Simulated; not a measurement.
# ZrO2: further runs on the relaxed cell

The task here is to estimate one member of a computed series from the others.

Program: an electronic-structure code. Level of theory: DFT r2SCAN, scalar-relativistic, plane waves, PAW. These are calculated values, not measurements.

### Starting point

Symmetry: P2_1/c, No. 14, monoclinic system. The conventional cell has a = 5.154 Å, b = 5.226 Å, c = 5.332 Å, α = 90.00°, β = 99.41°, γ = 90.00°. Zr (site symmetry 1) is surrounded by 7 O at 2.05 to 2.27 Å. O (site symmetry 1) has 4 Zr at 2.15 to 2.27 Å as nearest neighbours. Around O (site symmetry 1) lie 3 Zr at 2.05 to 2.16 Å.

As a file:

```
Zr O
1.0
     5.15430    0.00000   -0.01129
     0.00000    5.22556    0.00000
    -0.86021    0.00000    5.26165
Zr O
4 8
Direct
  0.27612 0.04213 0.20973
  0.72388 0.54213 0.29027
  0.72388 0.95787 0.79027
  0.27612 0.45787 0.70973
  0.44968 0.75726 0.47779
  0.55032 0.25726 0.02221
  0.55032 0.24274 0.52221
  0.44968 0.74274 0.97779
  0.06878 0.33274 0.34476
  0.93122 0.83274 0.15524
  0.93122 0.66726 0.65524
  0.06878 0.16726 0.84476
```

This cell was relaxed beforehand with the same method: volume 11.81 Å³/atom, gap on the mesh 4.16 eV.

The first run:

input.yaml reads:

```yaml
crystal:
  lattice:
    - [5.1022338351, 0.0, -0.0111771935]
    - [0.0, 5.1727752779, 0.0]
    - [-0.8515191966, 0.0, 5.2084994853]
  atoms:
    - { symbol: Zr, position: [0.2761165501, 0.0421326095, 0.2097331063] }
    - { symbol: Zr, position: [0.7238834499, 0.5421326095, 0.2902668937] }
    - { symbol: Zr, position: [0.7238834499, 0.9578673905, 0.7902668937] }
    - { symbol: Zr, position: [0.2761165501, 0.4578673905, 0.7097331063] }
    - { symbol: O, position: [0.4496807564, 0.7572560987, 0.4777904071] }
    - { symbol: O, position: [0.5503192436, 0.2572560987, 0.0222095929] }
    - { symbol: O, position: [0.5503192436, 0.2427439013, 0.5222095929] }
    - { symbol: O, position: [0.4496807564, 0.7427439013, 0.9777904071] }
    - { symbol: O, position: [0.0687780754, 0.3327438876, 0.344760566] }
    - { symbol: O, position: [0.9312219246, 0.8327438876, 0.155239434] }
    - { symbol: O, position: [0.9312219246, 0.6672561124, 0.655239434] }
    - { symbol: O, position: [0.0687780754, 0.1672561124, 0.844760566] }
basis:
  ecutwfc: 500
kpoints:
  mp_grid: { grid: [6, 6, 6] }
hamiltonian:
  xc: r2scan
scf:
  occupations: { method: gaussian, width: 0.02 }
output:
  forces: true
  stress: true
  eigenvalues: true
relax:
  adjacent_minimum: "off"
  f_tol: 0.01
  max_steps: 30
  cell: { stress_tol: 0.1, fix: [volume] }
```

Started as:

```console
> dft run input.yaml --threads 8 --pin off --max-ram 22528MiB --backend cpu --events-out ev --progress --plain --runs-dir out
```

Steps of the session up to this table: The cell scaled to 0.97 of its volume; The cell scaled to 1.03 of its volume; The cell scaled to 0.94 of its volume; Point at V/V0 = 1.06.

One of the session's tables, all rows but one given; the rest of the session is left out.

It belongs to the step «Fit of the equation of state». 

```
volume (Å³/atom)  energy above the lowest point (meV/atom)  pressure (GPa)  gap on the mesh (eV)
          11.097                                      20.7            9.38                  4.65
          11.451                                         ?               ?                     ?
          11.806                                       0.0            0.00                  4.16
          12.160                                       6.1           -5.54                  4.18
          12.514                                      23.8          -10.19                  4.22
```

Q: Estimate the row for volume (Å³/atom) = 11.451 from the others.

Worked estimate for «energy above the lowest point (meV/atom)». A straight line through the neighbours (11.097, 20.7) and (11.806, 0.0) gives 20.7 + (0.0 − 20.7) × (11.451 − 11.097) / (11.806 − 11.097) = 10.4; a parabola fitted to 3 rows on both sides gives 4.9.

**Answer.** energy above the lowest point (meV/atom): 5.3; pressure (GPa): 4.65; gap on the mesh (eV): 4.32. In «energy above the lowest point (meV/atom)» the line misses by +5.1 and the parabola by -0.4.

To keep in mind: The gap on the mesh goes from 4.65 eV at the smallest volume to 4.22 eV at the largest, through a dip to 4.16 eV between.

Wall times with 12 atoms in the input, where recorded: r2SCAN fixed-volume relaxation (4 runs), 51 to 63 s each; r2SCAN cell relaxation, 73 s. They ran on 8 threads of Intel Xeon 6975P-C (Granite Rapids). This isn't a like-for-like benchmark. The hosts were shared with other jobs. The program was a development build.
